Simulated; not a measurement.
Phonon dispersion of SnS$_{2}$

Level of theory: DFT PBE, scalar-relativistic, plane waves, PAW. Cutoff 420 eV, 12×12×2 k-points (Γ-centred), fixed occupations. No spin polarisation. Phonons by linear response, acoustic sum rule imposed.

Relaxed structure:
```
CELL_PARAMETERS angstrom
3.70248 0.00000 0.00000
-1.85124 3.20644 0.00000
0.00000 0.00000 13.97135
ATOMIC_POSITIONS crystal
Sn 0.33333 0.66667 0.62500
Sn 0.66667 0.33333 0.12500
S 0.66667 0.33333 0.73079
S 0.33333 0.66667 0.23079
S 0.00000 0.00000 0.01921
S 0.00000 0.00000 0.51921
```

It was relaxed at this level from a Materials Project cell. Spin–orbit coupling is left out, which matters for heavy elements. The q mesh is coarse, so values between its points are rough. Modes under 40 cm⁻¹ are poorly fixed. No dispersion correction is applied, so modes and constants that involve weak contacts between layers, chains or molecules come out too soft.

Force constants from linear response on a 2×2×1 q mesh.

Task: Is the structure dynamically stable on this mesh?

Result: Yes, on this mesh: no mode is imaginary.

Task: Give the frequencies (cm⁻¹; i marks imaginary ones) at the irreducible q points, in fractions of the reciprocal vectors, the Γ row without the LO field.

Result:
| q | star | frequencies |
| --- | --- | --- |
| 0.000 0.000 0.000 | 1 | 0 0 0 5 5 11 187 187 188 188 194 194 194 194 295 295 334 343 |
| 0.000 -0.500 0.000 | 3 | 70 70 93 93 162 163 173 174 227 228 240 241 266 267 288 288 295 295 |

Timing: the PBE phonon run behind this took 14 min of wall time on one thread of Intel Xeon at 2.7 GHz, with a peak memory of 2.1 GiB. Launch command: `dft run input.yaml --threads 1 --pin off --max-ram 2560MiB --backend cpu --events-out ev --progress --plain --runs-dir out`. The host was shared, so the time is rough. The program was a development build.
